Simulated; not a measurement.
# CrAgS2 (R3m): a series of runs, part 2 of 3

The steps go on from the part before.

### 4 Born charges and dielectric tensor, PBE, collinear spin, ferromagnetic start

Input file input.yaml:

```yaml
crystal:
  lattice:
    - [1.7487, 1.0096124157, 6.827]
    - [-1.7487, 1.0096124157, 6.827]
    - [0.0, -2.0192248315, 6.827]
  atoms:
    - { symbol: Ag, position: [0.844, 0.844, 0.844] }
    - { symbol: Cr, position: [0.0, 0.0, 0.0], spin: 3.0 }
    - { symbol: S, position: [0.2659, 0.2659, 0.2659] }
    - { symbol: S, position: [0.7287, 0.7287, 0.7287] }
hamiltonian:
  xc: pbe
  pseudopotentials: { kind: paw }
magnetization:
  spin_polarized: true
kpoints:
  mp_grid: { grid: [9, 9, 9] }
scf:
  occupations: { method: gaussian, width: 0.01 }
output:
  eigenvalues: true
dielectric:
  method: response
```

Potentials or basis: built-in PAW.

Started as:

```console
dft run input.yaml --threads 2 --pin off --max-ram 5120MiB --backend cpu --events-out ev --progress --plain --runs-dir out
```

What it wrote:

```text
Warning: RAYON_NUM_THREADS=2 ignored (pool sized by the plan → 2); use --threads N
Engine: dft, x86_64-unknown-linux-gnu
Pseudopotentials: kind: paw
Pseudopotential: Ag, paw, valence charge 19, recommended cutoff 420 eV (normal), Ag.paw
Pseudopotential: Cr, paw, valence charge 14, recommended cutoff 420 eV (normal), Cr.paw
Pseudopotential: S, paw, valence charge 6, recommended cutoff 420 eV (normal), S.paw
Functional definition: PBE
  parameter kappa = 0.804
  parameter beta = 0.06672455060314922
  exchange = pbe_x(kappa = kappa, mu = beta*pi^2/3)
  correlation = pbe_c(beta = beta)
Crystal: 4 atoms, lattice volume = 72.319 Å³
Basis set: ecut = 420 eV, 1415 PW (Γ), exchange–correlation on 96×96×96 points (8 copies of the dense FFT grid, shifted against one another)
Bands: 29, of which v1, the nominal top of the filled ones, is band 23 counted from 1 (22 counted from 0)
Symmetry: 6 space group operations
Space group: R3m (ITA 160), of the structure as read, at distance tolerance 4.2e-5 Å
Magnetic group: BNS 160.65 (UNI 1295), of the structure as read, at distance tolerance 4.2e-5 Å
k-points: 85 of 729 (time reversal used)
[... 76 lines left out ...]
  k-point 204 ↓: bands = ["-81.0039", "-59.4431", "-44.5617", "-44.4780", "-44.4771", "-30.8989", "-30.8123", "-30.8093", "-3.5510", "-2.6392", "4.7010", "5.9296", "6.1637", "6.3096", "6.5185", "6.5852", "6.8217", "7.9514", "8.0559", "9.0043", "9.4080", "11.7088", "11.9590", "12.4696", "13.0818", "13.7060", "14.5577", "16.3542", "17.4189"]
--- Dielectric response (ions clamped): 3 representative field directions + reference, inside a basis on a mesh of 1728 k-points (Σ response iterations 24) ---
  ε∞ (high-frequency dielectric tensor):
       12.825521     0.000000     0.000000
        0.000000    12.825521    -0.000000
        0.000000    -0.000000    13.311563
  Born effective charges Z* (e; rows j = field, columns β = displacement):
    site 0:
         1.02690    0.00000   -0.00000
        -0.00000    1.02690   -0.00000
         0.00000   -0.00000    1.21788
    site 1:
         3.04475    0.00000   -0.00000
         0.00000    3.04475    0.00000
         0.00000    0.00000    1.38505
    site 2:
        -2.49561    0.00000    0.00000
         0.00000   -2.49561   -0.00000
        -0.00000   -0.00000   -1.82981
    site 3:
        -1.57605    0.00000   -0.00000
         0.00000   -1.57605   -0.00000
        -0.00000   -0.00000   -0.77313
  Z* charge neutrality: 1.912e-3 e pre-enforcement
  solved inside a basis spanned on kpoints, on 12×12×12 k-points, its susceptibility summed on 14×14×14: ε∞ is read to err by 5.1e-2, Z* by 2.2e-2 e (field_mesh: kpoints solves on kpoints); Z* is corrected for what the basis lacks
```

Wall time 15 min (2 threads of Intel Xeon at 2.50GHz (Skylake/Cascade Lake), shared host); peak memory 2.9 GiB.

What came out:

```yaml
Free_energy: -12774.3323 eV
Band_gap_on_the_k_mesh: 0.75 eV, indirect (least direct gap 0.90 eV)
Net_moment: 3.00 μB per cell
Absolute_moment: 3.26 μB per cell
Site_moments: Ag +0.01; Cr +2.66; S -0.02, -0.06 μB
Electronic_dielectric_tensor_diagonal: 12.83, 12.83, 13.31
Born_charges_mean_of_the_diagonal: Ag +1.09; Cr +2.49; S -2.27, -1.31 e
```

Electronic dielectric tensor:
```
12.83  0.00  0.00
 0.00 12.83  0.00
 0.00  0.00 13.31
```

Born effective charge tensors (e):
atom 1, Ag
```
1.03 0.00 0.00
0.00 1.03 0.00
0.00 0.00 1.22
```
atom 2, Cr
```
3.04 0.00 0.00
0.00 3.04 0.00
0.00 0.00 1.39
```
atom 3, S
```
-2.50  0.00  0.00
 0.00 -2.50  0.00
 0.00  0.00 -1.83
```
atom 4, S
```
-1.58  0.00  0.00
 0.00 -1.58  0.00
 0.00  0.00 -0.77
```

Caveat: odd divisions of the mesh miss points on the zone boundary, where band edges often lie, so the gap on the mesh can be too wide; a cell with one magnetic atom can't hold antiferromagnetic order, which such compounds often take. As with any semilocal functional, this PBE gap is likely too small.

### 5 Single point, RPBE, collinear spin, ferromagnetic start, 16.99 Å³/atom (volume scaled by 0.94)

Input file input.yaml:

```yaml
crystal:
  lattice:
    - [1.7130022283, 0.9890022976, 6.6876343642]
    - [-1.7130022283, 0.9890022976, 6.6876343642]
    - [0.0, -1.9780045953, 6.6876343642]
  atoms:
    - { symbol: Ag, position: [0.844, 0.844, 0.844] }
    - { symbol: Cr, position: [0.0, 0.0, 0.0], spin: 3.0 }
    - { symbol: S, position: [0.2659, 0.2659, 0.2659] }
    - { symbol: S, position: [0.7287, 0.7287, 0.7287] }
hamiltonian:
  xc: rpbe
  pseudopotentials: { kind: paw }
magnetization:
  spin_polarized: true
kpoints:
  mp_grid: { grid: [9, 9, 9] }
scf:
  occupations: { method: fermi_dirac, width: 0.05 }
output:
  forces: true
  stress: true
  eigenvalues: true
```

Started as:

```console
dft run input.yaml --threads 2 --pin off --max-ram 5120MiB --backend cpu --events-out ev --progress --plain --runs-dir out
```

Wall time 43 s (2 threads of Intel Xeon at 2.50GHz (Skylake/Cascade Lake), shared host); peak memory 0.56 GiB.

Results (log left out):

```yaml
Free_energy: -12793.6116 eV
Pressure: 11.1 GPa
Largest_force: 0.487 eV/Å
Band_gap_on_the_k_mesh: 0.61 eV, indirect (least direct gap 0.91 eV)
Net_moment: 3.00 μB per cell
Absolute_moment: 3.22 μB per cell
Site_moments: Ag +0.01; Cr +2.60; S -0.00, -0.04 μB
```

Caveat: odd divisions of the mesh miss points on the zone boundary, where band edges often lie, so the gap on the mesh can be too wide; a cell with one magnetic atom can't hold antiferromagnetic order, which such compounds often take; the PAW data sets come from PBE, with cores solved anew for the run's functional, which leaves a small shift of forces and pressure.

### 6 Single point, RPBE, collinear spin, ferromagnetic start, 17.36 Å³/atom (volume scaled by 0.96)

input.yaml, as its differences from that of step 5:

```diff
@@ -2,5 +2,5 @@
   lattice:
-    - [1.7130022283, 0.9890022976, 6.6876343642]
-    - [-1.7130022283, 0.9890022976, 6.6876343642]
-    - [0.0, -1.9780045953, 6.6876343642]
+    - [1.7250660218, 0.995967332, 6.7347319326]
+    - [-1.7250660218, 0.995967332, 6.7347319326]
+    - [0.0, -1.9919346641, 6.7347319326]
   atoms:
```

Potentials or basis: built-in PAW.

Started as:

```console
dft run input.yaml --threads 2 --pin off --max-ram 5120MiB --backend cpu --events-out ev --progress --plain --runs-dir out
```

Wall time 41 s (2 threads of Intel Xeon at 2.50GHz (Skylake/Cascade Lake), shared host); peak memory 0.56 GiB.

Results (log left out):

- Free energy: -12793.7000 eV
- Pressure: 8.6 GPa
- Largest force: 0.445 eV/Å
- Band gap on the k mesh: 0.70 eV, indirect (least direct gap 0.93 eV)
- Net moment: 3.00 μB per cell
- Absolute moment: 3.24 μB per cell
- Site moments: Ag +0.01; Cr +2.63; S -0.01, -0.05 μB

Caveat: odd divisions of the mesh miss points on the zone boundary, where band edges often lie, so the gap on the mesh can be too wide; a cell with one magnetic atom can't hold antiferromagnetic order, which such compounds often take; the PAW data sets come from PBE, with cores solved anew for the run's functional, which leaves a small shift of forces and pressure.

### 7 Single point, RPBE, collinear spin, ferromagnetic start, 17.72 Å³/atom (volume scaled by 0.98)

input.yaml, as its differences from that of step 6:

```diff
@@ -2,5 +2,5 @@
   lattice:
-    - [1.7250660218, 0.995967332, 6.7347319326]
-    - [-1.7250660218, 0.995967332, 6.7347319326]
-    - [0.0, -1.9919346641, 6.7347319326]
+    - [1.7369634048, 1.0028362893, 6.7811798275]
+    - [-1.7369634048, 1.0028362893, 6.7811798275]
+    - [0.0, -2.0056725787, 6.7811798275]
   atoms:
@@ -23 +23,5 @@
   eigenvalues: true
+  write_density: true
+  write_potential: true
+  elf: true
+  volumetric_format: npy
```

Started as:

```console
dft run input.yaml --threads 2 --pin off --max-ram 5120MiB --backend cpu --events-out ev --progress --plain --runs-dir out
```

It took 53 s on 2 threads of Intel Xeon at 2.50GHz (Skylake/Cascade Lake), shared host; peak memory 0.65 GiB.

Results (log left out):

```yaml
Free_energy: -12793.7670 eV
Pressure: 6.3 GPa
Largest_force: 0.456 eV/Å
Band_gap_on_the_k_mesh: 0.78 eV, indirect (least direct gap 0.94 eV)
Net_moment: 3.00 μB per cell
Absolute_moment: 3.27 μB per cell
Site_moments: Ag +0.01; Cr +2.65; S -0.02, -0.06 μB
```

Caveat: odd divisions of the mesh miss points on the zone boundary, where band edges often lie, so the gap on the mesh can be too wide; a cell with one magnetic atom can't hold antiferromagnetic order, which such compounds often take; the PAW data sets come from PBE, with cores solved anew for the run's functional, which leaves a small shift of forces and pressure.

### 8 Single point, RPBE, collinear spin, ferromagnetic start, 18.08 Å³/atom

input.yaml, as its differences from that of step 7:

```diff
@@ -2,5 +2,5 @@
   lattice:
-    - [1.7369634048, 1.0028362893, 6.7811798275]
-    - [-1.7369634048, 1.0028362893, 6.7811798275]
-    - [0.0, -2.0056725787, 6.7811798275]
+    - [1.7487, 1.0096124157, 6.827]
+    - [-1.7487, 1.0096124157, 6.827]
+    - [0.0, -2.0192248315, 6.827]
   atoms:
@@ -23,5 +23 @@
   eigenvalues: true
-  write_density: true
-  write_potential: true
-  elf: true
-  volumetric_format: npy
```

Started as:

```console
dft run input.yaml --threads 2 --pin off --max-ram 5120MiB --backend cpu --events-out ev --progress --plain --runs-dir out
```

Wall time 49 s (2 threads of Intel Xeon at 2.50GHz (Skylake/Cascade Lake), shared host); peak memory 0.57 GiB.

It converged, with:

* Free energy: -12793.8148 eV
* Pressure: 4.3 GPa
* Largest force: 0.510 eV/Å
* Band gap on the k mesh: 0.86 eV, indirect (least direct gap 0.95 eV)
* Net moment: 3.00 μB per cell
* Absolute moment: 3.30 μB per cell
* Site moments: Ag +0.00; Cr +2.68; S -0.03, -0.06 μB

Caveat: odd divisions of the mesh miss points on the zone boundary, where band edges often lie, so the gap on the mesh can be too wide; a cell with one magnetic atom can't hold antiferromagnetic order, which such compounds often take; the PAW data sets come from PBE, with cores solved anew for the run's functional, which leaves a small shift of forces and pressure.

### 9 Single point, RPBE, collinear spin, ferromagnetic start, 18.44 Å³/atom (volume scaled by 1.02)

input.yaml, as its differences from that of step 8:

```diff
@@ -2,5 +2,5 @@
   lattice:
-    - [1.7487, 1.0096124157, 6.827]
-    - [-1.7487, 1.0096124157, 6.827]
-    - [0.0, -2.0192248315, 6.827]
+    - [1.7602811322, 1.0162987855, 6.8722132382]
+    - [-1.7602811322, 1.0162987855, 6.8722132382]
+    - [0.0, -2.0325975711, 6.8722132382]
   atoms:
```

Potentials or basis: built-in PAW.

Started as:

```console
dft run input.yaml --threads 2 --pin off --max-ram 5120MiB --backend cpu --events-out ev --progress --plain --runs-dir out
```

Run time: 48 s. Hardware: 2 threads of Intel Xeon at 2.50GHz (Skylake/Cascade Lake), shared host; peak memory 0.57 GiB.

Results (log left out):

| Quantity | Value |
| --- | --- |
| Free energy | -12793.8454 eV |
| Pressure | 2.5 GPa |
| Largest force | 0.560 eV/Å |
| Band gap on the k mesh | 0.89 eV, indirect (least direct gap 0.96 eV) |
| Net moment | 3.00 μB per cell |
| Absolute moment | 3.33 μB per cell |
| Site moments | Ag +0.00; Cr +2.71; S -0.03, -0.07 μB |

Caveat: odd divisions of the mesh miss points on the zone boundary, where band edges often lie, so the gap on the mesh can be too wide; a cell with one magnetic atom can't hold antiferromagnetic order, which such compounds often take; the PAW data sets come from PBE, with cores solved anew for the run's functional, which leaves a small shift of forces and pressure.

### 10 Single point, RPBE, collinear spin, ferromagnetic start, 18.80 Å³/atom (volume scaled by 1.04)

input.yaml, as its differences from that of step 9:

```diff
@@ -2,5 +2,5 @@
   lattice:
-    - [1.7602811322, 1.0162987855, 6.8722132382]
-    - [-1.7602811322, 1.0162987855, 6.8722132382]
-    - [0.0, -2.0325975711, 6.8722132382]
+    - [1.7717118495, 1.0228983132, 6.9168392499]
+    - [-1.7717118495, 1.0228983132, 6.9168392499]
+    - [0.0, -2.0457966265, 6.9168392499]
   atoms:
```

Started as:

```console
dft run input.yaml --threads 2 --pin off --max-ram 5120MiB --backend cpu --events-out ev --progress --plain --runs-dir out
```

Run time: 46 s. Hardware: 2 threads of Intel Xeon at 2.50GHz (Skylake/Cascade Lake), shared host; peak memory 0.58 GiB.

The run converged. Its results:

| Item | Value |
| --- | --- |
| Free energy | -12793.8606 eV |
| Pressure | 0.9 GPa |
| Largest force | 0.607 eV/Å |
| Band gap on the k mesh | 0.87 eV, indirect (least direct gap 0.96 eV) |
| Net moment | 3.00 μB per cell |
| Absolute moment | 3.36 μB per cell |
| Site moments | Ag +0.00; Cr +2.74; S -0.04, -0.08 μB |

Caveat: odd divisions of the mesh miss points on the zone boundary, where band edges often lie, so the gap on the mesh can be too wide; a cell with one magnetic atom can't hold antiferromagnetic order, which such compounds often take; the PAW data sets come from PBE, with cores solved anew for the run's functional, which leaves a small shift of forces and pressure.

### 11 Single point, RPBE, collinear spin, ferromagnetic start, 19.16 Å³/atom (volume scaled by 1.06)

input.yaml, as its differences from that of step 10:

```diff
@@ -2,5 +2,5 @@
   lattice:
-    - [1.7717118495, 1.0228983132, 6.9168392499]
-    - [-1.7717118495, 1.0228983132, 6.9168392499]
-    - [0.0, -2.0457966265, 6.9168392499]
+    - [1.7829969426, 1.0294137647, 6.9608967387]
+    - [-1.7829969426, 1.0294137647, 6.9608967387]
+    - [0.0, -2.0588275296, 6.9608967387]
   atoms:
```

Started as:

```console
dft run input.yaml --threads 2 --pin off --max-ram 5120MiB --backend cpu --events-out ev --progress --plain --runs-dir out
```

Run time: 50 s. Hardware: 2 threads of Intel Xeon at 2.50GHz (Skylake/Cascade Lake), shared host; peak memory 0.58 GiB.

It converged, with:

| Quantity | Value |
| --- | --- |
| Free energy | -12793.8619 eV |
| Pressure | -0.6 GPa |
| Largest force | 0.652 eV/Å |
| Band gap on the k mesh | 0.84 eV, indirect (least direct gap 0.97 eV) |
| Net moment | 3.00 μB per cell |
| Absolute moment | 3.39 μB per cell |
| Site moments | Ag -0.00; Cr +2.76; S -0.05, -0.09 μB |

Caveat: odd divisions of the mesh miss points on the zone boundary, where band edges often lie, so the gap on the mesh can be too wide; a cell with one magnetic atom can't hold antiferromagnetic order, which such compounds often take; the PAW data sets come from PBE, with cores solved anew for the run's functional, which leaves a small shift of forces and pressure.

### 12 Equation of state, RPBE, collinear spin, ferromagnetic start

Potentials or basis: built-in PAW.

This step only gathers the single runs of the series.

Results:

```yaml
Equilibrium_volume: 19.02 Å³/atom
Bulk_modulus_at_fixed_shape_and_positions: 76 GPa
Pressure_derivative_of_the_bulk_modulus: 4.6
```

Energy against volume, from the lowest point:
| volume (Å³/atom) | energy (meV/atom) |
| --- | --- |
| 16.995 | 62.60 |
| 17.357 | 40.50 |
| 17.718 | 23.74 |
| 18.080 | 11.79 |
| 18.441 | 4.13 |
| 18.803 | 0.33 |
| 19.164 | 0.00 |

Caveat: the potentials were made for another functional, which shifts forces and pressure; the cell was scaled at fixed shape and fractional positions, which overstates the stiffness of a crystal with free parameters, most of all of layers and chains.

(Continued in part 3 of 3.)
